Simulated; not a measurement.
Set up this calculation, as the native input.

* Task: relaxation of cell and atoms
* Functional: BPBE
* Potentials or basis: built-in PAW
* Cutoff: 420 eV (not typed: the program's choice for these potentials)
* k mesh: 8 × 8 × 5
* Occupations: fermi-dirac, width 0.05 eV
* Spin: no spin polarisation

ZrS2:

```
Zr S
1.0
     3.69138    0.00000    0.00000
    -1.84569    3.19683    0.00000
     0.00000    0.00000    6.04108
Zr S
1 2
Direct
  0.00000 0.00000 0.00000
  0.33333 0.66667 0.23791
  0.66667 0.33333 0.76209
```

The cell is a database's computed one.

These files were run (other wordings do the same):

input.yaml

```yaml
crystal:
  lattice:
    - [3.6913825498, 0.0, 0.0]
    - [-1.8456912749, 3.1968310632, 0.0]
    - [0.0, 0.0, 6.04107701]
  atoms:
    - { symbol: Zr, position: [0.0, 0.0, 0.0] }
    - { symbol: S, position: [0.3333333333, 0.6666666667, 0.23790997] }
    - { symbol: S, position: [0.6666666667, 0.3333333333, 0.76209003] }
hamiltonian:
  xc: { exchange: b88, correlation: pbe }
  pseudopotentials: { kind: paw }
kpoints:
  mp_grid: { grid: [8, 8, 5] }
scf:
  occupations: { method: fermi_dirac, width: 0.05 }
output:
  forces: true
  stress: true
relax:
  f_tol: 0.01
  max_steps: 40
  cell: { stress_tol: 0.05 }
```

Potentials or basis: built-in PAW.

Run with:

```console
$ dft run input.yaml --threads 2 --pin off --max-ram 5120MiB --backend cpu --events-out ev --progress --plain --runs-dir out
```

It gave:

```json
{
  "Relaxed volume": "35.79 Å³/atom",
  "Relaxed cell": "a = 3.688 Å, b = 3.688 Å, c = 9.114 Å, α = 90.00°, β = 90.00°, γ = 120.00°",
  "Space group after relaxing (to 0.05 Å)": "P-3m1 (No. 164)",
  "Energy gained by relaxing": "21.9 meV/atom",
  "Ionic steps": "21",
  "Pressure after relaxing": "0.0 GPa",
  "Largest force after relaxing": "0.003 eV/Å",
  "Band gap on the k mesh": "1.21 eV"
}
```

Caveat: the volume moved by over 15 %; odd divisions of the mesh miss points on the zone boundary, where band edges often lie, so the gap on the mesh can be too wide; the plane-wave basis is chosen anew once the cell has moved, so the energies of steps on either side of that aren't comparable; the PAW data sets come from PBE, with cores solved anew for the run's functional, which leaves a small shift of forces and pressure.

It took 26 s on 2 threads of Arm Neoverse V2 (shared host), peak memory 0.35 GiB.
